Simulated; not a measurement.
Ti3Nb:

```
Nb Ti
1.0
    -1.97757    1.97757    4.49151
     1.97757   -1.97757    4.49151
     1.97757    1.97757   -4.49151
Nb Ti
1 3
Cartesian
  0.0000 0.0000 0.0000
  0.0000 0.0000 4.4915
  1.9776 0.0000 2.2458
  0.0000 1.9776 2.2458
```

The cell comes from a database or a generator and needn't be the stable form of this composition.

Base run:

| Item | Value |
| --- | --- |
| Program | unnamed code |
| Functional | LDA |
| Potentials or basis | all-electron LAPW, scalar-relativistic |
| Cutoff | 216 eV (chosen from the basis error) |
| Basis error allowed | 0.002 eV/atom |
| k mesh | 9 × 9 × 9 |
| Occupations | fermi-dirac, width 0.05 eV |
| Spin | no spin polarisation |

Its results: pressure -9.2 GPa.

**Question.** The run is repeated on the same cell with these changes: functional from LDA to PBEsol. What comes out?

**Answer.** Pressure -5.0 GPa.

PBEsol binds less tightly than LDA, so the same cell stands under more pressure.

Wall time of the runs with 4 atoms in the input: PBEsol band structure, 35 s; LDA band structure, 37 s. They ran on 2 threads of Arm Neoverse V1. Each time covers all that its run computed. The hosts were shared, so the times are rough. The program was a development build.
